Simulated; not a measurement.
# CrN (Fm-3m): which electronic and magnetic state is lowest, part 2 of 2

Task: compare starts of the moments and shells of CrN (Fm-3m) at a fixed cell.

DFT PBE, scalar-relativistic, plane waves, PAW. Earlier steps stand in the parts before.

## 4. Antiferromagnetic, doubled cell, propagation vector (0, 1/2, 1/2)

Contents of input.yaml:

```yaml
crystal:
  lattice:
    - [0.0, 2.0720017665, 2.0720017665]
    - [4.144003533, 2.0720017665, 2.0720017665]
    - [4.144003533, 4.144003533, 0.0]
  atoms:
    - { symbol: Cr, position: [0.0, 0.0, 0.0], spin: 3.0 }
    - { symbol: "N", position: [0.5, 0.5, 0.0] }
    - { symbol: Cr, position: [0.0, 0.0, 0.5], spin: -3.0 }
    - { symbol: "N", position: [0.5, 0.5, 0.5] }
basis:
  ecutwfc: 420
  ecutrho_ratio: 4
kpoints:
  mp_grid: { grid: [14, 14, 7] }
hamiltonian:
  xc: pbe
scf:
  occupations: { method: gaussian, width: 0.05 }
output:
  forces: true
  stress: true
  eigenvalues: true
  populations: true
magnetization:
  spin_polarized: true
```

The run is started by

```sh
> dft run input.yaml --threads 4 --pin off --max-ram 9216MiB --backend cpu --events-out ev --progress --plain --runs-dir out
```

Standard output:

```text
Warning: RAYON_NUM_THREADS=4 ignored (pool sized by the plan → 4); use --threads N
basis.fft_grid_basis auto: the FFT boxes are laid along the combinations [[1, 0, 0], [0, 1, -1], [-1, 1, 0]] of the cell's own vectors, 2.930, 2.930 and 4.144 Å long. The dense box has 20×20×30 points. Along the cell's own vectors, as sized, it would have 20×36×40, 2.40 times as many. basis.fft_grid_basis: typed keeps the cell's own vectors: state it where this run's energies or levels are differenced outside the engine with another run's, or held beside a run that keeps those vectors.
Engine: dft, aarch64-unknown-linux-gnu
Pseudopotentials: kind: paw
Pseudopotential: Cr, paw, valence charge 14, recommended cutoff 420 eV (normal), Cr.paw
Pseudopotential: N, paw, valence charge 5, recommended cutoff 420 eV (normal), N.paw
Functional definition: PBE
  parameter kappa = 0.804
  parameter beta = 0.06672455060314922
  exchange = pbe_x(kappa = kappa, mu = beta*pi^2/3)
  correlation = pbe_c(beta = beta)
Crystal: 4 atoms, lattice volume = 35.582 Å³
Basis set: ecut = 420 eV, 673 PW (Γ), FFT grids on a1, a2−a3, −a1+a2, exchange–correlation on 40×40×60 points (8 copies of the dense FFT grid, shifted against one another)
Bands: 27, of which v1, the nominal top of the filled ones, is band 19 counted from 1 (18 counted from 0)
Symmetry: 16 space group operations
Space group: P4/mmm (ITA 123), of the structure as read, at distance tolerance 3.3e-5 Å
Magnetic group: BNS 123.350 (UNI 1010), of the structure as read, at distance tolerance 3.3e-5 Å
k-points: 144 of 1372
Non-local potential: Cr, projectors of the file, l = 0: 3, l = 1: 2, l = 2: 3, l = 3: 1
Non-local potential: N, projectors of the file, l = 0: 2, l = 1: 2, l = 2: 1
PAW form: soft (Blöchl's): semilocal exchange-correlation on the pseudo side does not see the compensation charge
PAW one-centre angular grid: Cr, 590 points (default); XC on 64 Gauss nodes
PAW one-centre angular grid: N, 110 points (default); XC on 64 Gauss nodes
Initial density: superposition of atomic densities (chi_scale 0.1, normalization cell, long waves kept (reshape's long-wave potential 0.00 eV rms))
Starting moments: Σ|m| = 6 μB on 2 of 4 sites
Starting magnetic order: antiferromagnet; a translation exchanges its spin sublattices: spin-degenerate at every k-point
Initial wavefunctions: pseudopotential atomic-orbital guess
Functional: x = pbe(κ = 0.804, μ = 0.2195149727645171), c = pbe(β = 0.06672455060314922)
SCF iter   1: F=—  HF=-7527.684603 eV  |F-HF|=—  |Δ(HF+E_count)|=         —  Δρ=9.15e-2 (↑9.15e-2 ↓9.15e-2)  dr2=9.38e0  dr2_m=7.38e-1  M=0.000 μB ∫|m|=4.165 μB  β_m=0.30  ethr=3.10e-3  ⟨swp⟩=3.7  Hψ=13369  notcnv=0  defer=1
Mixer restart at iter 1: flushing history
preconditioner: auto → Kerker (q_TF=auto, 2.758 Å⁻¹)  [metal: Δε(μ)=0.007 eV  Ē_g=9.694 eV  σ=0.050 eV  W_gap=0.07  n_scr=14 (ndim 8)  ℏωp=29.2 eV  f_vac=0.000  D(μ)=3.38/eV (n_scr^D=36)]
spin=Collinear: Kerker preconditioning applied to the charge; magnetization (m = ρ↑ − ρ↓) channel mixes plain (no charge-response kernel on spin).
SCF iter   2: F=—  HF=-7525.837480 eV  |F-HF|=—  |Δ(HF+E_count)|=    1.85e0  Δρ=4.29e-2 (↑4.29e-2 ↓4.29e-2)  dr2=2.08e0  dr2_m=1.58e-1  M=0.000 μB ∫|m|=4.590 μB  β_m=0.41  ethr=3.10e-3  ⟨swp⟩=3.3  Hψ=8490  notcnv=0  defer=146
SCF iter   3: F=—  HF=-7525.199826 eV  |F-HF|=—  |Δ(HF+E_count)|=   6.38e-1  Δρ=2.22e-2 (↑2.22e-2 ↓2.22e-2)  dr2=1.20e-1  dr2_m=8.42e-2  M=0.000 μB ∫|m|=4.923 μB  β_m=0.71  ethr=3.10e-3  ⟨swp⟩=2.4  Hψ=6732  notcnv=0  defer=144
SCF iter   4: F=—  HF=-7525.221722 eV  |F-HF|=—  |Δ(HF+E_count)|=   2.19e-2  Δρ=5.01e-3 (↑5.01e-3 ↓5.01e-3)  dr2=6.41e-3  dr2_m=4.51e-3  M=0.000 μB ∫|m|=5.007 μB  β_m=0.71  ethr=3.16e-4  ⟨swp⟩=2.1  Hψ=7728  notcnv=0  defer=144
SCF iter   5: F=—  HF=-7525.225746 eV  |F-HF|=—  |Δ(HF+E_count)|=   4.02e-3  Δρ=1.69e-3 (↑1.69e-3 ↓1.69e-3)  dr2=1.02e-3  dr2_m=4.92e-4  M=0.000 μB ∫|m|=5.013 μB  β_m=0.86  ethr=1.69e-5  ⟨swp⟩=3.0  Hψ=7731  notcnv=0  defer=144
SCF iter   6: F=—  HF=-7525.225990 eV  |F-HF|=—  |Δ(HF+E_count)|=   2.44e-4  Δρ=2.62e-4 (↑2.62e-4 ↓2.62e-4)  dr2=6.04e-5  dr2_m=5.84e-6  M=0.000 μB ∫|m|=5.015 μB  β_m=0.93  ethr=2.69e-6  ⟨swp⟩=2.0  Hψ=6350  notcnv=0  defer=144
SCF iter   7: F=—  HF=-7525.225791 eV  |F-HF|=—  |Δ(HF+E_count)|=   1.99e-4  Δρ=7.85e-5 (↑7.85e-5 ↓7.85e-5)  dr2=2.45e-6  dr2_m=1.29e-6  M=0.000 μB ∫|m|=5.016 μB  β_m=0.96  ethr=1.59e-7  ⟨swp⟩=2.0  Hψ=5390  notcnv=0  defer=144
SCF iter   8: F=—  HF=-7525.225792 eV  |F-HF|=—  |Δ(HF+E_count)|=   2.24e-7  Δρ=2.37e-5 (↑2.37e-5 ↓2.37e-5)  dr2=2.18e-7  dr2_m=1.07e-7  M=0.000 μB ∫|m|=5.016 μB  β_m=0.98  ethr=6.45e-9  ⟨swp⟩=2.0  Hψ=5111  notcnv=0  defer=144
SCF iter   9: F=—  HF=-7525.225792 eV  |F-HF|=—  |Δ(HF+E_count)|=   1.00e-7  Δρ=6.13e-6 (↑6.13e-6 ↓6.13e-6)  dr2=1.04e-8  dr2_m=7.72e-9  M=0.000 μB ∫|m|=5.015 μB  β_m=0.90  ethr=5.73e-10  ⟨swp⟩=2.0  Hψ=5915  notcnv=0  defer=144
SCF iter  10: F=-7525.225792 eV  HF=-7525.225792 eV  |F-HF|=2.38e-9  |Δ(HF+E_count)|=  2.92e-10  Δρ=1.67e-6 (↑1.67e-6 ↓1.67e-6)  dr2=3.04e-9  dr2_m=1.36e-10  M=0.000 μB ∫|m|=5.015 μB  ethr=2.74e-11  ⟨swp⟩=6.1  Hψ=13082  notcnv=0
SCF 1 converged in 10 iterations: F = -7525.225792 eV  dr2 = 3.04e-9
SCF converged after 10 iterations
Magnetization: 0.0000 μB (19.0000 up, 19.0000 down)
Absolute magnetization: 5.0198 μB (∫|ρ↑−ρ↓|, with the PAW one-centre terms)
Spin contamination: 2.3809 ħ² per cell (⟨S²⟩ above its minimum at these occupations)
Per-site moments (μB) at R_I (Å): [(2.0719313585055383, 0.8547007286812501), (-0.024641459409826667, 0.8547007286812501), (-2.0719313585055383, 0.8547007286812501), (0.024641459409826667, 0.8547007286812501)]
Free energy (F): -7525.225792 eV
Harris-Foulkes:  -7525.225792 eV  (|F-HF|=2.38e-9)
Internal energy: -7525.224009 eV  (E = F + TS)
E sigma→0 (E₀):  -7525.224901 eV
Entropy (-TS):   -0.001782 eV (-0.446 meV/atom)
Fermi energy:    17.014842 eV
--- Per-component energies (eV) ---
  E_band       = -285.623127
  E_kinetic    = 946.015208
  E_local      = -2796.826672  (includes V_loc(G=0)·N_el)
  E_nonlocal   = 252.326014
  E_hartree    = 1169.748083
  E_xc         = -399.010560
  E_vxc        = -508.485501  (∫ρ·V_xc dr)
  E_paw        = -2646.478114  (= ΣΔE_a)
  E_vpaw       = -518.146634  (= ΣTr[D̂ρ^β])
  E_aug_tail   = 0.000811  (compensation charges beyond the density's cutoff)
  E_ewald      = -4050.998779
  E_smearing   = -0.001782  (= −TS)
  E_closure    = 0.000000  (closes the sum)
  Σ components = -7525.225792   (vs F -7525.225792, Δ=0.00e0)
--- Forces (eV/Å), atoms counted from 1 ---
  atom   1  Cr     0.00000000     0.00000000     0.00000000
  atom   2  N      0.00000000     0.00000000     0.00000000
  atom   3  Cr     0.00000000    -0.00000000     0.00000000
  atom   4  N      0.00000000    -0.00000000     0.00000000
  max |Σ_I F_I| component: 1.18e-29 eV/Å
--- Stress (GPa, compression-positive) ---
       -3.659912      -0.000000      -0.000000
        0.000000      -0.147644      -0.000000
       -0.000000      -0.000000      -0.147644
  P = ⅓ Tr σ = -1.3184 GPa (-13.184 kbar)
--- Band table (eV; the first three rows and the last of 288) ---
  k-point 0 ↑: bands = ["-55.9780", "-53.4838", "-27.4150", "-27.2559", "-27.2559", "-24.9359", "-24.8240", "-24.8240", "-0.2003", "1.8412", "10.8475", "13.5205", "14.0589", "14.0589", "15.3552", "15.3552", "15.6456", "15.6456", "15.6508", "16.4557", "16.5464", "16.6083", "17.9928", "18.8970", "18.8970", "19.6644", "23.1872"]
  k-point 1 ↑: bands = ["-55.9757", "-53.4814", "-27.4116", "-27.2821", "-27.2525", "-24.9345", "-24.8541", "-24.8203", "0.0549", "1.9693", "10.9164", "12.3386", "13.4346", "14.0108", "14.3214", "14.4829", "14.9951", "15.4341", "16.3390", "16.9513", "17.5090", "17.9847", "18.8449", "18.9813", "18.9925", "19.7152", "23.9016"]
  k-point 2 ↑: bands = ["-55.9706", "-53.4761", "-27.4040", "-27.3406", "-27.2450", "-24.9313", "-24.9210", "-24.8120", "0.7414", "2.2172", "10.8480", "11.1456", "12.1408", "12.5195", "13.0772", "13.4219", "15.6245", "15.8465", "16.9429", "17.6776", "18.4432", "18.7144", "19.1830", "19.7400", "19.8368", "20.7661", "25.2940"]
  k-point 143 ↓: bands = ["-55.9542", "-53.4584", "-27.3850", "-27.3728", "-27.3728", "-24.9498", "-24.9498", "-24.9150", "1.8160", "1.8676", "10.8505", "10.8505", "13.7114", "13.7114", "13.9996", "14.0619", "14.0619", "14.1222", "16.8020", "17.0836", "17.7426", "18.5548", "18.5548", "19.4435", "19.8304", "19.9787", "26.3096"]
--- Löwdin populations: 4 sites ---
  site symbol       q [e]    m [muB]
     0     Cr     13.1200     2.3990
     1      N      5.8079    -0.0251
     2     Cr     13.1200    -2.3990
     3      N      5.8079     0.0251
  spilling = 0.003793 (of n_electrons = 38.000000)
```

It took 4 s on 4 threads of Arm Neoverse V1, shared host; peak memory 0.51 GiB.

In short: volume 8.895 Å³/atom, pressure -1.32 GPa, no gap, moments in the atoms' spheres Cr 2.07, -2.07 μB.

Spin moments on the atoms, as numbers (put along z; the direction is arbitrary without spin–orbit coupling):

```tsv
atom	x (μB)	y (μB)	z (μB)
Cr1	0.00	0.00	2.07
Cr3	0.00	0.00	-2.07
```

## 5. Small parallel starting moments

Contents of input.yaml:

```yaml
crystal:
  lattice:
    - [0.0, 2.0720017665, 2.0720017665]
    - [2.0720017665, 0.0, 2.0720017665]
    - [2.0720017665, 2.0720017665, 0.0]
  atoms:
    - { symbol: Cr, position: [0.0, 0.0, 0.0], spin: 0.5 }
    - { symbol: "N", position: [0.5, 0.5, 0.5] }
basis:
  ecutwfc: 420
  ecutrho_ratio: 4
kpoints:
  mp_grid: { grid: [14, 14, 14] }
hamiltonian:
  xc: pbe
scf:
  occupations: { method: gaussian, width: 0.05 }
output:
  forces: true
  stress: true
  eigenvalues: true
  populations: true
magnetization:
  spin_polarized: true
```

The run is started by

```sh
> dft run input.yaml --threads 4 --pin off --max-ram 9216MiB --backend cpu --events-out ev --progress --plain --runs-dir out
```

Standard output, cut to the lines that bear on the results:

```text
Warning: RAYON_NUM_THREADS=4 ignored (pool sized by the plan → 4); use --threads N
[...]
[... 4 set-up lines as earlier in the session ...]
[...]
Crystal: 2 atoms, lattice volume = 17.791 Å³
Basis set: ecut = 420 eV, 331 PW (Γ), exchange–correlation on 40×40×40 points (8 copies of the dense FFT grid, shifted against one another)
Bands: 14, of which v1, the nominal top of the filled ones, is band 10 counted from 1 (9 counted from 0)
[... 2 set-up lines as earlier in the session ...]
Magnetic group: BNS 225.116 (UNI 1618), of the structure as read, at distance tolerance 2.6e-5 Å
k-points: 104 of 2744
[...]
Starting moments: Σ|m| = 0.5 μB on 1 of 2 sites
[...]
Per-site moments (μB) at R_I (Å): [(2.091164527813826, 0.8547007286812501), (-0.026989328532157453, 0.8547007286812501)]
Free energy (F): -3762.419332 eV
[...]
E sigma→0 (E₀):  -3762.416986 eV
Entropy (-TS):   -0.004692 eV (-2.346 meV/atom)
Fermi energy:    17.244250 eV
[...]
--- Forces (eV/Å), atoms counted from 1 ---
  atom   1  Cr    -0.00000000     0.00000000     0.00000000
  atom   2  N      0.00000000    -0.00000000    -0.00000000
[...]
--- Stress (GPa, compression-positive) ---
       -0.517231      -0.000000       0.000000
        0.000000      -0.517231       0.000000
        0.000000       0.000000      -0.517231
  P = ⅓ Tr σ = -0.5172 GPa (-5.172 kbar)
--- Band table (eV; the first three rows and the last of 208) ---
  k-point 0 ↑: bands = ["-55.9454", "-27.1849", "-27.1849", "-27.1849", "-0.2987", "14.8238", "14.8238", "14.8238", "15.6147", "15.6147", "15.6147", "16.0741", "16.0741", "22.9255"]
[...]
--- Löwdin populations: 2 sites ---
  site symbol       q [e]    m [muB]
     0     Cr     13.1411     2.4421
     1      N      5.7881    -0.0327
  spilling = 0.003730 (of n_electrons = 19.000000)
```

Run time: 1.8 s. Hardware: 4 threads of Arm Neoverse V1, shared host; peak memory 0.33 GiB.

Result: volume 8.895 Å³/atom, pressure -0.52 GPa, metallic, moments in the atoms' spheres Cr 2.09 μB.

## 6. The magnetic starts side by side

Energies have the smearing extrapolated to zero.

| start | from the base state (meV/atom) | gap (eV) | pressure (GPa) | moments in spheres (μB) |
| --- | --- | --- | --- | --- |
| ferromagnetic | 0.0 | metal | -0.52 | Cr 2.09 |
| no spin polarisation | 159.0 | metal | -19.92 | none |
| antiferromagnetic, doubled cell, propagation vector (0, 0, 1/2) | -94.3 | metal | 1.04 | Cr 2.18, -2.18 |
| antiferromagnetic, doubled cell, propagation vector (0, 1/2, 1/2) | -97.7 | metal | -1.32 | Cr 2.07, -2.07 |
| small parallel starting moments | 0.0 | metal | -0.52 | Cr 2.09 |

Propagation vectors are in units of the typed cell's reciprocal vectors.

## 7. Outcome

What follows sums up all 2 parts.

```
             quantity                                                              value
lowest magnetic start  antiferromagnetic, doubled cell, propagation vector (0, 1/2, 1/2)
   next in this table                                                3.5 meV/atom higher
```

In words: The lowest state comes from the start «antiferromagnetic, doubled cell, propagation vector (0, 1/2, 1/2)»; the next lies 3.5 meV/atom higher. At this cell, forbidding spin polarisation costs 257 meV/atom. Only a few orders and starts were tried, so a lower state isn't excluded.
